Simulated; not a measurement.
BaCu2S2: gradients before and after relaxing the atoms

Start: a structure deposited in the COD, atoms as given.

Space group Pnma (No. 62); a = 9.3081, b = 4.0612, c = 10.4084 Å.

| site | Wyckoff | site symmetry | x | y | z |
| --- | --- | --- | --- | --- | --- |
| Ba | 4c | .m. | 0.2599 | 0.7500 | 0.3224 |
| Cu5 | 4c | .m. | 0.4171 | 0.7500 | 0.0445 |
| Cu9 | 4c | .m. | 0.0564 | 0.2500 | 0.1108 |
| S13 | 4c | .m. | 0.4826 | 0.2500 | 0.1694 |
| S17 | 4c | .m. | 0.1605 | 0.7500 | 0.0390 |

One atom of each set is listed.

Computed with an electronic-structure code: DFT, PBE, plane waves and PAW, scalar-relativistic, 420 eV cutoff, Γ-centred 3×7×3 k-points, Fermi–Dirac smearing 0.02 eV.

The largest force at the start is 0.18 eV/Å. Relaxing the ions at fixed cell moves them by 0.035 Å at most (atom 12, Cu) and 0.027 Å rms.

| site | moved (Å) | first shell before | first shell after | V_zz before (10²¹ V/m²) | η before |
| --- | --- | --- | --- | --- | --- |
| Ba | 0.017 | 7 S at 3.09–3.31 Å; also 1 Cu at 3.24 Å | 7 S at 3.10–3.32 Å; also 1 Cu at 3.27 Å | -5.85 | 0.14 |
| Cu5 | 0.007 | 4 S at 2.39–2.49 Å; also 2 Cu at 2.71 Å | 4 S at 2.39–2.47 Å; also 2 Cu at 2.71 Å | -1.15 | 0.72 |
| Cu9 | 0.035 | 4 S at 2.37–2.55 Å | 4 S at 2.36–2.57 Å | -2.17 | 0.70 |
| S13 | 0.029 | 4 Cu at 2.39–2.49 Å | 4 Cu at 2.39–2.47 Å | -7.24 | 0.96 |
| S17 | 0.035 | 4 Cu at 2.37–2.55 Å; also 3 Ba at 3.09–3.12 Å | 4 Cu at 2.36–2.57 Å; also 3 Ba at 3.10–3.13 Å | -4.43 | 0.67 |

Q: How do the gradients change?

A: 

```json
{"site": "Ba", "V_zz after": "-6.01", "η after": "0.17", "change of V_zz": "-0.16"}
{"site": "Cu5", "V_zz after": "0.84", "η after": "0.99", "change of V_zz": "–"}
{"site": "Cu9", "V_zz after": "-2.49", "η after": "0.81", "change of V_zz": "-0.32"}
{"site": "S13", "V_zz after": "-6.99", "η after": "0.96", "change of V_zz": "+0.25"}
{"site": "S17", "V_zz after": "-4.08", "η after": "0.61", "change of V_zz": "+0.35"}
```

The largest change of V_zz along a kept axis is on S17, from -4.43 to -4.08. In per cent, |V_zz| changes by +3 on Ba, +15 on Cu, -8 to -3 on S (all sites that start above 0.5, bar those whose gradient vanishes or changes sign or whose main axis turns by over 40°). On Cu5 the largest principal value lies along another axis in the second run, so the two V_zz can't be compared directly.

Without spin–orbit coupling (the program notes it for Ba) the gradients can shift by some per cent, and by up to a factor of two, as the program warns.
After: With a gap of 0.9 eV on this mesh, small gradients can still move by 0.1 × 10²¹ V/m² or more as the k-mesh gets denser.

Time and hardware: of two timed runs behind this (inputs of 20 atoms), the shorter needed 1.8 min of wall time and the longer 5.4 min, on one thread of Arm Neoverse V1. Launch command: `dft run input.yaml --threads 1 --pin off --max-ram 3072MiB --backend cpu --events-out ev --progress --plain --runs-dir out`. The hosts were shared, so the times are rough. The program was a development build.
